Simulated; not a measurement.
The system is SiRu.

```
Ru Si
1.0
     2.91612    0.00000    0.00000
     0.00000    2.91612    0.00000
     0.00000    0.00000    2.91612
Ru Si
1 1
Direct
  0.96673 0.04931 0.98166
  0.49691 0.49904 0.49314
```

The cell comes from a database or a generator and needn't be the stable form of this composition.

The cell isn't the ideal one: atoms moved at random, drawn with an rms of 0.1 Å.

- Program: an electronic-structure code
- Task: relaxation of the atoms
- Functional: r2SCAN
- Potentials or basis: built-in PAW
- Cutoff: 500 eV (not typed: the program's choice for these potentials)
- k mesh: 7 × 7 × 7
- Occupations: methfessel-paxton, width 0.1 eV
- Spin: no spin polarisation

At the start: volume 12.40 Å³/atom.

Question: Where does the relaxation end?

Answer: Over 5 steps the energy falls by 31.6 meV/atom; space group Pm-3m (No. 221, to 0.05 Å).

The path:
```csv
step,energy change (eV),largest force (eV/Å)
1,0.0000,0.8464
2,-0.0319,0.5526
3,-0.0631,0.0111
4,-0.0631,0.0113
5,-0.0632,0.0008
```

Final structure:
```
Ru Si
1.0
     2.91612    0.00000    0.00000
     0.00000    2.91612    0.00000
     0.00000    0.00000    2.91612
Ru Si
1 1
Direct
  0.98176 0.02416 0.98741
  0.48188 0.52419 0.48739
```

Caveat: the PAW data sets come from PBE, with cores solved anew for the run's functional, which leaves a small shift of forces and pressure; the thresholds are loose for stress.

The r2SCAN relaxation behind this (2 atoms in its input) needed 62 s of wall time on one thread of Arm Neoverse V1, with a peak memory of 0.44 GiB. The command was `dft run input.yaml --threads 1 --pin off --max-ram 2560MiB --backend cpu --events-out ev --progress --plain --runs-dir out`. The host was shared, and the program was a development build.
